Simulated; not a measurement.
Crystal: ZrO2.

```
CELL_PARAMETERS angstrom
5.42060 0.00000 0.00000
-1.93807 5.06841 0.00000
-1.70992 -2.48582 4.88659
ATOMIC_POSITIONS crystal
Zr 0.50000 0.00000 0.00000
Zr 0.68254 0.81711 0.49966
Zr 0.31746 0.18289 0.50034
O 0.32644 0.82661 0.23045
O 0.87397 0.03165 0.28554
O 0.46460 0.62533 0.71211
O 0.12603 0.96835 0.71446
O 0.53540 0.37467 0.28789
O 0.67356 0.17339 0.76955
```

The cell comes from a database or a generator and needn't be the stable form of this composition.

Base run:

| Item | Value |
| --- | --- |
| Program | unnamed code |
| Functional | PBE |
| Potentials or basis | built-in PAW |
| Cutoff | 420 eV (not typed: the program's choice for these potentials) |
| k mesh | 6 × 6 × 6 |
| Occupations | gaussian, width 0.013 eV |
| Spin | no spin polarisation |

Its results: band gap on the k mesh 4.07 eV, indirect (least direct gap 4.45 eV); pressure 2.4 GPa; largest force 0.163 eV/Å.

Problem. The run is repeated on the same cell with these changes: functional from PBE to r2SCAN; cutoff from 420 eV (not typed: the program's choice for these potentials) to 500 eV (not typed: the program's choice for these potentials); occupations from gaussian, width 0.013 eV to fermi-dirac, width 0.05 eV. What comes out?

Solution. Band gap on the k mesh 4.59 eV, indirect (least direct gap 4.99 eV); pressure -0.2 GPa; largest force 0.024 eV/Å.

Caveats: the PAW data sets come from PBE, with cores solved anew for the run's functional, which leaves a small shift of forces and pressure (some runs).

Wall times with 9 atoms in the input: PBE single point, 13 s; r2SCAN band structure, 38 s. They ran on 4 threads of Arm Neoverse V2. Launch command: `dft run input.yaml --threads 4 --pin off --max-ram 11264MiB --backend cpu --events-out ev --progress --plain --runs-dir out`. The times give a sense of scale, and aren't a controlled comparison. The hosts were shared, and the program was a development build.
